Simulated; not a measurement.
PtPb (P6_3/mmc) under several functionals

Plane-wave DFT with scalar-relativistic PAW potentials. The same structure was relaxed (cell and atoms, symmetry kept) in separate runs at each level. No spin polarisation.

Problem. How do the levels PBE, PBEsol, r2SCAN compare?

Solution.
| level | cutoff (eV) | k mesh | V (Å³/atom) | a (Å) | c (Å) | B0 (GPa) |
| --- | --- | --- | --- | --- | --- | --- |
| PBEsol | 420 | 12×12×6 | 22.042 | 3.743 | 7.266 | – |
| r2SCAN | 500 | 12×12×6 | 22.736 | 3.821 | 7.191 | – |
| PBE | 420 | 12×12×6 | 23.496 | 3.859 | 7.286 | 69 |

The usual order of volumes, PBEsol < PBE, holds here (22.042, 23.496 Å³/atom). As a rule PBEsol, built on the gradient expansion of slowly varying densities, lies between LDA and PBE; PBE's stronger gradient term for exchange weakens bonds. r2SCAN lies 3.2 % under PBE in volume.

Spin–orbit coupling is left out, which can shift energies with elements as heavy as these.

Cost: 10 of the runs behind this (inputs of 4 atoms) needed 32 s to 3 min of wall time each (median 45 s), on one thread of Arm Neoverse V2 or Intel Xeon Platinum 8488C (Sapphire Rapids). The hosts were shared, so the times are rough. The program was a development build.
